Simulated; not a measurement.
Runs of the program on LaNiC2. The structure is orthorhombic, space group Amm2 (No. 38). Conventional cell: a = 3.997 Å, b = 4.539 Å, c = 6.119 Å, α = 90.00°, β = 90.00°, γ = 90.00°. La (site symmetry mm2) has 8 C at 2.80 to 2.83 Å and 6 Ni at 3.10 to 3.11 Å as nearest neighbours. Around Ni (site symmetry mm2) lie 4 C at 1.97 to 2.02 Å. C (site symmetry m) has 1 C at 1.36 Å as nearest neighbours. The cell is a database's computed one.

```tsv
task	level	cell	smearing	gap on the mesh (eV)	pressure (GPa)	moment (μB)	relaxed volume (Å³/atom)	largest force (eV/Å)
relaxation of cell and atoms	BLYP+D4	relaxed	fermi-dirac 0.05 eV	-	0.0	0.00	(b)	0.01
single point	PBE	as given	gaussian 0.029 eV	none	1.5	0.00	-	(a)
relaxation of cell and atoms	revPBE+D4	relaxed	fermi-dirac 0.05 eV	none	0.0	0.00	13.63	-
relaxation of cell and atoms	BLYP+D3(BJ)	relaxed	fermi-dirac 0.05 eV	none	0.0	0.00	13.83	0.01
```

Alike in all rows: potentials or basis built-in PAW; spin collinear, ferromagnetic start; k mesh 7 × 7 × 7; cutoff (eV) 420.

Estimate the missing entries.

(a) 0.11; (b) 14.02.

Caveats: the starting moments weren't kept; the plane-wave basis is chosen anew once the cell has moved, so the energies of steps on either side of that aren't comparable (some runs); the PAW data sets come from PBE, with cores solved anew for the run's functional, which leaves a small shift of forces and pressure (some runs); pairwise dispersion overbinds metals, which lowers pressure and volume (some runs).

A k mesh can miss the band edges, and the runs leave out spin-orbit coupling on La.

A gap of «none» marks a metal or a gap under the smearing width.

Wall-clock times with 4 atoms in the input: PBE single point, 13 s; BLYP+D4 cell relaxation, 55 s; BLYP+D3(BJ) cell relaxation, 61 s; revPBE+D4 cell relaxation, 69 s. They ran on 2 threads of Intel Xeon Platinum 8488C (Sapphire Rapids). Launch command: `dft run input.yaml --threads 2 --pin off --max-ram 5632MiB --backend cpu --events-out ev --progress --plain --runs-dir out`. Each time covers all that its run computed. The hosts were shared, so the times are rough. The program was a development build.
